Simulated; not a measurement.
## CrN under changes of volume

One of the cells (10.646 Å³/atom); the others are scaled copies at fixed shape and fractional positions:

```
Cr N
1.0
     0.00000    2.19986    2.19986
     2.19986    0.00000    2.19986
     2.19986    2.19986    0.00000
Cr N
1 1
Cartesian
  3.2998 3.2998 3.2998
  0.0000 0.0000 0.0000
```

The cell comes from a database or a generator and needn't be the stable form of this composition.

```yaml
Program: an electronic-structure code
Functional: LDA
Potentials_or_basis: built-in PAW
Cutoff: "420 eV (not typed: the program's choice for these potentials)"
k_mesh: 10 × 10 × 10
Occupations: fermi-dirac, width 0.05 eV
Spin: collinear spin, ferromagnetic start
Starting_moments: "[3.0, 0.0] μB"
```

```csv
volume (Å³/atom),energy over the lowest point (meV/atom),pressure (GPa),moment (μB per cell)
10.007,0.00,-8.0,1.26
10.220,13.21,-11.6,1.42
10.433,30.44,-14.7,1.57
10.646,?,?,?
10.859,77.70,-20.7,1.78
11.072,106.53,-23.3,1.86
11.285,139.01,-25.9,1.91
```

What does the run at 10.646 Å³/atom give?

Energy over the lowest point 52.08 meV/atom; pressure -18.0 GPa; moment 1.67 μB per cell.

Worked out: A Birch-Murnaghan fit of order 3 (a polynomial in V^(-2/3)) to the other rows has no minimum within the range. It gives 52.15 meV/atom at 10.646 Å³/atom, against the run's 52.08, and -dE/dV = -17.7 GPa, against -18.0. A parabola through the other rows of the moment, of slope 0.51 μB per Å³/atom there, gives 1.69 μB, against the run's 1.67.

Energies are extrapolated to zero smearing.

Caveats: a cell with one magnetic atom can't hold antiferromagnetic order, which such compounds often take; the PAW data sets come from PBE, with cores solved anew for the run's functional, which leaves a small shift of forces and pressure.

Run times: 7 timed runs behind this (LDA single point; inputs of 2 atoms) took 2.9 to 4 s of wall time each (median 3.1 s), on 2 threads of Arm Neoverse V1. Launch command: `dft run input.yaml --threads 2 --pin off --max-ram 5632MiB --backend cpu --events-out ev --progress --plain --runs-dir out`. The hosts were shared, so the times are rough. The program was a development build.
